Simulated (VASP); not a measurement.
# SmC2 (P1) in VASP: convergence with ENCUT

Aim: find how far ENCUT must go before the results for SmC2 settle, at PBE. This setting moves, with any that are tied to it; all else stays.

Program: VASP 6.6.1. These are calculated values, not measurements. Logs are shortened: lines on timing, memory, paths and dates and some standing lists are left out, and cuts for length are marked.

## Step 1: The cell of the first run

The typed cell holds 3 atoms: a = 4.151 Å, b = 4.151 Å, c = 4.151 Å, α = 125.94°, β = 125.94°, γ = 79.99°.

The cell comes from a database or a generator and needn't be the stable form of this composition.

The cell isn't the ideal one: atoms moved at random, drawn with an rms of 0.02 Å.

## Step 2: With ENCUT 200 eV

INCAR

```
SYSTEM = SmC2
PREC = Accurate
ENCUT = 200
EDIFF = 1E-6
ISMEAR = 0
SIGMA = 0.02
LREAL = .False.
LASPH = .True.
NELM = 150
ALGO = Normal
ISIF = 2
LWAVE = .False.
LCHARG = .False.
ISPIN = 2
MAGMOM = 5 0 0
LORBIT = 11
LMAXMIX = 6
GGA = PE
NBANDS = 20
```

KPOINTS

```
Automatic mesh
0
Gamma
  7 7 7
  0 0 0
```

POSCAR

```
SmC2
1.0
   -1.8865757328      1.8865757328      3.1804475820
    1.8865757328     -1.8865757328      3.1804475820
    1.8865757328      1.8865757328     -3.1804475820
Sm C
1 2
Direct
   -0.0019100000      0.0025690000     -0.0009010000
    0.3958920000      0.3929210000     -0.0030350000
    0.6016800000      0.5957470000     -0.0058330000
```

Potentials or basis: VASP PAW PBE potentials, release 64 (Sm_3, C), 4f in core.

On the command line:

```bash
cat potpaw_PBE.64/Sm_3/POTCAR potpaw_PBE.64/C/POTCAR > POTCAR
mpirun -np 1 vasp_std > vasp.out
```

Run time: 75 s. Hardware: 1 thread of Intel Xeon Platinum 8559C (Emerald Rapids), shared host; peak memory 0.17 GiB.

What came out:

- Free energy: -23.5834 eV
- Largest force: 0.344 eV/Å
- Band gap on the k mesh: none (metal or under the smearing width)
- Net moment: 0.07 μB per cell
- Valence electrons inside the program's atomic spheres: Sm 9.01; C 2.44

## Step 3: With ENCUT 250 eV

Edit INCAR of step 2 so:

```diff
@@ -2,3 +2,3 @@
 PREC = Accurate
-ENCUT = 200
+ENCUT = 250
 EDIFF = 1E-6
```

KPOINTS is that of step 2.

POSCAR is that of step 2.

Potentials or basis: VASP PAW PBE potentials, release 64 (Sm_3, C), 4f in core.

On the command line:

```bash
cat potpaw_PBE.64/Sm_3/POTCAR potpaw_PBE.64/C/POTCAR > POTCAR
mpirun -np 1 vasp_std > vasp.out
```

Run time: 84 s. Hardware: 1 thread of Intel Xeon Platinum 8559C (Emerald Rapids), shared host; peak memory 0.2 GiB.

What came out:

```yaml
Free_energy: -23.5739 eV
Largest_force: 0.218 eV/Å
Band_gap_on_the_k_mesh: none (metal or under the smearing width)
Net_moment: 0.00 μB per cell
Valence_electrons_inside_the_program's_atomic_spheres: Sm 9.00; C 2.48
```

## Step 4: With ENCUT 300 eV

Edit INCAR of step 3 so:

```diff
@@ -2,3 +2,3 @@
 PREC = Accurate
-ENCUT = 250
+ENCUT = 300
 EDIFF = 1E-6
```

KPOINTS is that of step 3.

POSCAR is that of step 3.

On the command line:

```bash
cat potpaw_PBE.64/Sm_3/POTCAR potpaw_PBE.64/C/POTCAR > POTCAR
mpirun -np 1 vasp_std > vasp.out
```

Run time: 60 s. Hardware: 1 thread of Intel Xeon Platinum 8559C (Emerald Rapids), shared host; peak memory 0.22 GiB.

Results:

```
Free energy                                           : -23.5855 eV
Largest force                                         : 0.376 eV/Å
Band gap on the k mesh                                : none (metal or under the smearing width)
Net moment                                            : -0.01 μB per cell
Valence electrons inside the program's atomic spheres : Sm 8.99; C 2.49
```

## Step 5: With ENCUT 350 eV

Edit INCAR of step 4 so:

```diff
@@ -2,3 +2,3 @@
 PREC = Accurate
-ENCUT = 300
+ENCUT = 350
 EDIFF = 1E-6
```

KPOINTS is that of step 4.

POSCAR is that of step 4.

On the command line:

```bash
cat potpaw_PBE.64/Sm_3/POTCAR potpaw_PBE.64/C/POTCAR > POTCAR
mpirun -np 1 vasp_std > vasp.out
```

Run time: 2.7 min. Hardware: 1 thread of Intel Xeon Platinum 8559C (Emerald Rapids), shared host; peak memory 0.26 GiB.

Results:

| Property | Result |
| --- | --- |
| Free energy | -23.5685 eV |
| Largest force | 0.607 eV/Å |
| Band gap on the k mesh | none (metal or under the smearing width) |
| Net moment | 0.00 μB per cell |
| Valence electrons inside the program's atomic spheres | Sm 8.99; C 2.50 |

## Step 6: With ENCUT 400 eV

Edit INCAR of step 5 so:

```diff
@@ -2,3 +2,3 @@
 PREC = Accurate
-ENCUT = 350
+ENCUT = 400
 EDIFF = 1E-6
```

KPOINTS is that of step 5.

POSCAR is that of step 5.

Potentials or basis: VASP PAW PBE potentials, release 64 (Sm_3, C), 4f in core.

On the command line:

```bash
cat potpaw_PBE.64/Sm_3/POTCAR potpaw_PBE.64/C/POTCAR > POTCAR
mpirun -np 1 vasp_std > vasp.out
```

Wall time 3 min (1 thread of Intel Xeon Platinum 8559C (Emerald Rapids), shared host); peak memory 0.28 GiB.

Results:

| Property | Result |
| --- | --- |
| Free energy | -23.5583 eV |
| Largest force | 0.686 eV/Å |
| Band gap on the k mesh | none (metal or under the smearing width) |
| Net moment | 0.00 μB per cell |
| Valence electrons inside the program's atomic spheres | Sm 8.99; C 2.50, 2.49 |

## Step 7: With ENCUT 450 eV

Edit INCAR of step 6 so:

```diff
@@ -2,3 +2,3 @@
 PREC = Accurate
-ENCUT = 400
+ENCUT = 450
 EDIFF = 1E-6
```

KPOINTS is that of step 6.

POSCAR is that of step 6.

On the command line:

```bash
cat potpaw_PBE.64/Sm_3/POTCAR potpaw_PBE.64/C/POTCAR > POTCAR
mpirun -np 1 vasp_std > vasp.out
```

It took 4.3 min on 1 thread of Intel Xeon Platinum 8559C (Emerald Rapids), shared host; peak memory 0.33 GiB.

Results:

```yaml
Free_energy: -23.5484 eV
Largest_force: 0.688 eV/Å
Band_gap_on_the_k_mesh: none (metal or under the smearing width)
Net_moment: 0.00 μB per cell
Valence_electrons_inside_the_program's_atomic_spheres: Sm 8.99; C 2.49
```

## Step 8: With ENCUT 500 eV

Edit INCAR of step 7 so:

```diff
@@ -2,3 +2,3 @@
 PREC = Accurate
-ENCUT = 450
+ENCUT = 500
 EDIFF = 1E-6
```

KPOINTS is that of step 7.

POSCAR is that of step 7.

On the command line:

```bash
cat potpaw_PBE.64/Sm_3/POTCAR potpaw_PBE.64/C/POTCAR > POTCAR
mpirun -np 1 vasp_std > vasp.out
```

Run time: 4.5 min. Hardware: 1 thread of Intel Xeon Platinum 8559C (Emerald Rapids), shared host; peak memory 0.35 GiB.

What came out:

| Item | Value |
| --- | --- |
| Free energy | -23.5446 eV |
| Pressure | -0.4 GPa |
| Largest force | 0.686 eV/Å |
| Band gap on the k mesh | none (metal or under the smearing width) |
| Net moment | 0.00 μB per cell |
| Valence electrons inside the program's atomic spheres | Sm 8.99; C 2.49 |

## Step 9: With ENCUT 600 eV

Edit INCAR of step 8 so:

```diff
@@ -2,3 +2,3 @@
 PREC = Accurate
-ENCUT = 500
+ENCUT = 600
 EDIFF = 1E-6
```

KPOINTS is that of step 8.

POSCAR is that of step 8.

Potentials or basis: VASP PAW PBE potentials, release 64 (Sm_3, C), 4f in core.

On the command line:

```bash
cat potpaw_PBE.64/Sm_3/POTCAR potpaw_PBE.64/C/POTCAR > POTCAR
mpirun -np 1 vasp_std > vasp.out
```

Wall time 4.9 min (1 thread of Intel Xeon Platinum 8559C (Emerald Rapids), shared host); peak memory 0.45 GiB.

Results:

```
Free energy                                           : -23.5465 eV
Pressure                                              : -0.5 GPa
Largest force                                         : 0.689 eV/Å
Band gap on the k mesh                                : none (metal or under the smearing width)
Net moment                                            : 0.00 μB per cell
Valence electrons inside the program's atomic spheres : Sm 8.99; C 2.49
```

## Step 10: With ENCUT 800 eV

Edit INCAR of step 9 so:

```diff
@@ -2,3 +2,3 @@
 PREC = Accurate
-ENCUT = 600
+ENCUT = 800
 EDIFF = 1E-6
```

KPOINTS is that of step 9.

POSCAR is that of step 9.

Potentials or basis: VASP PAW PBE potentials, release 64 (Sm_3, C), 4f in core.

On the command line:

```bash
cat potpaw_PBE.64/Sm_3/POTCAR potpaw_PBE.64/C/POTCAR > POTCAR
mpirun -np 1 vasp_std > vasp.out
```

OUTCAR:

```text
SYSTEM = SmC2
   PREC = Accurate
   ENCUT = 800
   EDIFF = 1E-6
   ISMEAR = 0
   LREAL = .False.
   LASPH = .True.
   NELM = 150
   ISIF = 2
   ISPIN = 2
   LORBIT = 11
   GGA = PE

 ion  position               nearest neighbor table
   1  0.998  0.003  0.999-   2 2.51   3 2.54   3 2.72   2 2.73   3 2.73   2 2.74   2 2.76   3 2.76
                             2 2.77   3 2.77
   2  0.396  0.393  0.997-   3 1.31   1 2.51   1 2.73   1 2.74   1 2.76   1 2.77
   3  0.602  0.596  0.994-   2 1.31   1 2.54   1 2.72   1 2.73   1 2.76   1 2.77

  LATTYP: Found a body centered tetragonal cell.
 ALAT       =     3.7731514656
 C/A-ratio  =     1.6858308557

  Lattice vectors:

 A1 = (  -1.8865757328,   1.8865757328,   3.1804475820)
 A2 = (   1.8865757328,  -1.8865757328,   3.1804475820)
 A3 = (   1.8865757328,   1.8865757328,  -3.1804475820)

Analysis of symmetry for initial positions (statically):
=====================================================================
 Subroutine PRICEL returns:
 Original cell was already a primitive cell.

 Routine SETGRP: Setting up the symmetry group for a
 body centered tetragonal supercell.

 Subroutine GETGRP returns: Found  1 space group operations
 (whereof  1 operations were pure point group operations)
 out of a pool of 16 trial point group operations.

The static configuration has the point symmetry C_1 .

Analysis of symmetry for dynamics (positions and initial velocities):
=====================================================================
[... 736 lines left out ...]
     19      17.5558      0.00000
     20      17.8626      0.00000

 [... further k-points ...]

 spin component 2

 k-point     1 :       0.0000    0.0000    0.0000
  band No.  band energies     occupation
      1     -36.6441      1.00000
      2     -15.9911      1.00000
      3     -15.9903      1.00000
      4     -15.7997      1.00000
      5     -10.8027      1.00000
      6      -1.0374      1.00000
[... 541 lines left out ...]
     19      17.5538      0.00000
     20      17.8609      0.00000

 [... further k-points ...]

------------------------ aborting loop because EDIFF is reached ----------------------------------------

  FORCE on cell =-STRESS in cart. coord.  units (eV):
  Direction    XX          YY          ZZ          XY          YZ          ZX
  --------------------------------------------------------------------------------------
  -------------------------------------------------------------------------------------
  Total        0.0175503      0.0339285     -0.4181113     -0.0088307      0.0033977     -0.0336463
  in kB        0.6210095      1.2005455    -14.7946874     -0.3124708      0.1202274     -1.1905595
  external PRESSURE =      -4.3243774 kB  Pullay stress =       0.0000000 kB

 VOLUME and BASIS-vectors are now :
 -----------------------------------------------------------------------------
  energy-cutoff  :      800.00
  volume of cell :       45.28
      direct lattice vectors                 reciprocal lattice vectors
    -1.886575733  1.886575733  3.180447582     0.000000000  0.265030442  0.157210577
     1.886575733 -1.886575733  3.180447582     0.265030442  0.000000000  0.157210577
     1.886575733  1.886575733 -3.180447582     0.265030442  0.265030442  0.000000000

 POSITION                                       TOTAL-FORCE (eV/Angst)
 -----------------------------------------------------------------------------------
      0.00675      3.76300      0.00496        -0.159603      0.069561     -0.122878
      1.87524      1.88645     -0.66202         0.040741     -0.033743      0.701345
      1.86438      1.88676      0.64646         0.118862     -0.035819     -0.578467
 -----------------------------------------------------------------------------------
    total drift:                               -0.000015      0.000006      0.000070

  FREE ENERGIE OF THE ION-ELECTRON SYSTEM (eV)
  ---------------------------------------------------
  free  energy   TOTEN  =       -23.5557979613 eV

  energy  without entropy=      -23.5551629883  energy(sigma->0) =      -23.55548047

 total charge

# of ion       s       p       d       tot
------------------------------------------
    1        2.118   5.975   0.895   8.988
    2        0.918   1.570   0.000   2.488
    3        0.917   1.570   0.000   2.487
--------------------------------------------------
tot          3.952   9.115   0.895  13.963

 magnetization (x)

# of ion       s       p       d       tot
------------------------------------------
    1       -0.000   0.000  -0.001  -0.001
    2       -0.000  -0.000   0.000  -0.000
    3       -0.000  -0.000   0.000  -0.000
--------------------------------------------------
tot         -0.000  -0.001  -0.001  -0.001
```

OSZICAR:

```text
N       E                     dE             d eps       ncg     rms          rms(c)
DAV:   1     0.129393363780E+03    0.12939E+03   -0.11229E+04 13760   0.122E+03
DAV:   2    -0.172105334373E+02   -0.14660E+03   -0.13897E+03 16176   0.268E+02
DAV:   3    -0.231351588727E+02   -0.59246E+01   -0.58530E+01 16536   0.493E+01
DAV:   4    -0.231857221099E+02   -0.50563E-01   -0.50541E-01 15336   0.504E+00
DAV:   5    -0.231861703290E+02   -0.44822E-03   -0.44821E-03 16340   0.494E-01    0.182E+01
DAV:   6    -0.234589601165E+02   -0.27279E+00   -0.45704E+00 15960   0.151E+01    0.648E+00
DAV:   7    -0.235568492423E+02   -0.97889E-01   -0.85416E-01 15228   0.574E+00    0.325E+00
DAV:   8    -0.235618867055E+02   -0.50375E-02   -0.76077E-02 15124   0.184E+00    0.166E+00
DAV:   9    -0.235607338220E+02    0.11529E-02   -0.12699E-02 14992   0.766E-01    0.798E-01
DAV:  10    -0.235556517483E+02    0.50821E-02   -0.17559E-03 15392   0.340E-01    0.951E-02
DAV:  11    -0.235557386047E+02   -0.86856E-04   -0.36113E-04 15396   0.131E-01    0.540E-02
DAV:  12    -0.235557887391E+02   -0.50134E-04   -0.90765E-05 14836   0.677E-02    0.176E-02
DAV:  13    -0.235557966778E+02   -0.79387E-05   -0.15008E-05 15244   0.320E-02    0.752E-03
DAV:  14    -0.235557978544E+02   -0.11765E-05   -0.13364E-06 12572   0.102E-02    0.331E-03
DAV:  15    -0.235557979613E+02   -0.10696E-06   -0.35611E-07  8044   0.433E-03
   1 F= -.23555798E+02 E0= -.23555480E+02  d E =-.634973E-03  mag=    -0.0030
```

It took 10 min on 1 thread of Intel Xeon Platinum 8559C (Emerald Rapids), shared host; peak memory 0.61 GiB.

Results:

- Free energy: -23.5558 eV
- Pressure: -0.4 GPa
- Largest force: 0.703 eV/Å
- Band gap on the k mesh: none (metal or under the smearing width)
- Net moment: 0.00 μB per cell
- Valence electrons inside the program's atomic spheres: Sm 8.99; C 2.49

## Step 11: The series at a glance

| ENCUT | energy less the tightest run, at zero smearing (meV/atom) | largest force (eV/Å) | largest site moment (μB) | SCF cycles | CPU time (s) | peak memory (GiB) |
| --- | --- | --- | --- | --- | --- | --- |
| 200 eV | -9.26 | 0.344 | 0.02 | 15 | 69 | 0.17 |
| 250 eV | -6.05 | 0.218 | 0.00 | 15 | 78 | 0.2 |
| 300 eV | -9.90 | 0.376 | 0.00 | 15 | 54 | 0.22 |
| 350 eV | -4.25 | 0.607 | 0.00 | 15 | 160 | 0.26 |
| 400 eV | -0.84 | 0.686 | 0.00 | 15 | 170 | 0.28 |
| 450 eV | 2.46 | 0.688 | 0.00 | 15 | 250 | 0.33 |
| 500 eV | 3.72 | 0.686 | 0.00 | 15 | 260 | 0.35 |
| 600 eV | 3.10 | 0.689 | 0.00 | 15 | 290 | 0.45 |
| 800 eV | 0.00 | 0.703 | 0.00 | 15 | 600 | 0.61 |

Against the tightest run, the largest site moment stays within 0.02 μB from 200 eV on. Not settled before the last step: the energy (to 1 meV/atom), the largest force (to 0.005 eV/Å). The tightest run that finished is the yardstick and may itself not be fully converged.

Caveats: the magnetic or orbital state may not be the lowest; spin-orbit coupling is left out, which moves the levels of the heavy elements; the 4f electrons are frozen in the core as for a trivalent ion, so they carry no moment and show no levels.
